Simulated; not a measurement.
A plane-wave DFT run (scalar-relativistic PAW potentials unless the input names others): input and command.

```yaml
crystal:
  lattice:
    - [5.4897002611, 0.0, 0.0]
    - [0.0, 5.4897002611, 0.0]
    - [0.0, 0.0, 5.4897002611]
  atoms:
    - { symbol: Ba, position: [0.0, 0.5, 0.5] }
    - { symbol: Ba, position: [0.5, 0.0, 0.5] }
    - { symbol: Ba, position: [0.5, 0.5, 0.0] }
    - { symbol: Pb, position: [0.0, 0.0, 0.0] }
    - { symbol: O, position: [0.5, 0.5, 0.5] }
basis:
  ecutwfc: 500
kpoints:
  mp_grid: { grid: [8, 8, 8] }
hamiltonian:
  xc: r2scan
  hubbard: { sites: [{ species: Pb, l: p, u_eff: 40.0 }] }
scf:
  occupations: { method: gaussian, width: 0.1 }
  max_iter: 75
output:
  forces: true
  eigenvalues: true
  stress: true
```

```bash
dft run input.yaml --threads 1 --pin off --max-ram 2560MiB --backend cpu --events-out ev --progress --plain --runs-dir out
```

Abridged log:
```
Basis set: ecut = 500 eV, 4169 PW (Γ), exchange–correlation on 180×180×180 points (64 copies of the dense FFT grid, shifted against one another)
Bands: 30, of which v1, the nominal top of the filled ones, is band 25 counted from 1 (24 counted from 0)
Symmetry: 48 space group operations
k-points: 35 of 512
SCF iter   1: F=—  HF=-30366.487232 eV  |F-HF|=—  |Δ(HF+E_count)|=         —  Δρ=7.99e-2  dr2=2.48e1  dr2_τ=2.22e-1  ethr=3.10e-3  ⟨swp⟩=9.4  Hψ=6275  notcnv=0
SCF iter   2: F=—  HF=-30369.161506 eV  |F-HF|=—  |Δ(HF+E_count)|=    2.67e0  Δρ=4.27e-2  dr2=1.38e1  dr2_τ=3.07e-1  ethr=3.10e-3  ⟨swp⟩=5.1  Hψ=2935  notcnv=0  defer=16
SCF iter   3: F=—  HF=-30369.788983 eV  |F-HF|=—  |Δ(HF+E_count)|=   6.27e-1  Δρ=3.88e-2  dr2=6.38e0  dr2_τ=2.52e-1  ethr=3.10e-3  ⟨swp⟩=5.0  Hψ=2800  notcnv=0  defer=16
SCF iter   4: F=—  HF=-30367.960704 eV  |F-HF|=—  |Δ(HF+E_count)|=    1.83e0  Δρ=1.22e-2  dr2=9.50e-1  dr2_τ=1.03e-2  ethr=3.10e-3  ⟨swp⟩=6.1  Hψ=3038  notcnv=0  defer=11
SCF iter   5: F=—  HF=-30367.953512 eV  |F-HF|=—  |Δ(HF+E_count)|=   7.19e-3  Δρ=4.30e-3  dr2=7.87e-2  dr2_τ=9.11e-4  ethr=1.90e-3  ⟨swp⟩=4.7  Hψ=2322  notcnv=0  defer=14
SCF iter   6: F=—  HF=-30367.953805 eV  |F-HF|=—  |Δ(HF+E_count)|=   2.93e-4  Δρ=1.36e-3  dr2=5.85e-3  dr2_τ=9.70e-5  ethr=1.57e-4  ⟨swp⟩=4.1  Hψ=2577  notcnv=0  defer=10
SCF iter   7: F=—  HF=-30367.954770 eV  |F-HF|=—  |Δ(HF+E_count)|=   9.66e-4  Δρ=4.95e-4  dr2=1.13e-3  dr2_τ=2.21e-5  ethr=1.17e-5  ⟨swp⟩=2.9  Hψ=1902  notcnv=0  defer=9
SCF iter   8: F=—  HF=-30367.954957 eV  |F-HF|=—  |Δ(HF+E_count)|=   1.87e-4  Δρ=1.65e-4  dr2=1.50e-4  dr2_τ=1.12e-6  ethr=2.26e-6  ⟨swp⟩=3.0  Hψ=1976  notcnv=0  defer=9
SCF iter   9: F=—  HF=-30367.954960 eV  |F-HF|=—  |Δ(HF+E_count)|=   3.40e-6  Δρ=3.97e-5  dr2=3.25e-6  dr2_τ=1.49e-7  ethr=3.01e-7  ⟨swp⟩=3.2  Hψ=1858  notcnv=0  defer=9
SCF iter  10: F=—  HF=-30367.954922 eV  |F-HF|=—  |Δ(HF+E_count)|=   3.81e-5  Δρ=1.33e-5  dr2=2.18e-7  dr2_τ=1.28e-8  ethr=6.50e-9  ⟨swp⟩=3.0  Hψ=2226  notcnv=0  defer=9
SCF iter  11: F=-30367.954922 eV  HF=-30367.954922 eV  |F-HF|=1.35e-10  |Δ(HF+E_count)|=   6.02e-8  Δρ=3.24e-6  dr2=1.55e-8  dr2_τ=1.26e-9  ethr=2.00e-10  ⟨swp⟩=14.6  Hψ=7671  notcnv=0
SCF 1 converged in 11 iterations: F = -30367.954922 eV  dr2 = 1.55e-8
SCF converged after 11 iterations
Free energy (F): -30367.954922 eV
Harris-Foulkes:  -30367.954922 eV  (|F-HF|=1.35e-10)
Internal energy: -30367.930866 eV  (E = F + TS)
E sigma→0 (E₀):  -30367.942894 eV
Entropy (-TS):   -0.024056 eV (-4.811 meV/atom)
Fermi energy:    11.379130 eV
--- Forces (eV/Å), atoms counted from 1 ---
  atom   1  Ba     0.00000000     0.00000000     0.00000000
  atom   2  Ba     0.00000000     0.00000000     0.00000000
  atom   3  Ba     0.00000000     0.00000000     0.00000000
  atom   4  Pb     0.00000000     0.00000000     0.00000000
  atom   5  O      0.00000000     0.00000000     0.00000000
--- Stress (GPa, compression-positive) ---
       12.888496       0.000000       0.000000
        0.000000      12.888496       0.000000
        0.000000       0.000000      12.888496
  P = ⅓ Tr σ = 12.8885 GPa (128.885 kbar)
Occupation matrices written to <dir>
```

Problem. What is wrong with this input?

Solution. The fault is an enormous or negative U (hamiltonian.hubbard: not typed → {"sites": [{"species": "Pb", "l": "p", "u_eff": 40.0}]}, the first being the value of the sound run). Setting it back cures it. The run converged all the same, with an energy at zero smearing 4.1 eV/atom above the reference's (the Hamiltonian itself differs), pressure 12.89 GPa, largest force 0.000 eV/Å, no gap on the mesh, so convergence alone doesn't show that an input is right. A reference run from the same start on usual settings converged with pressure -0.01 GPa, largest force 0.000 eV/Å, no gap on the mesh.

It took 37 s on 1 thread of Arm Neoverse V2 (shared host), peak memory 1 GiB.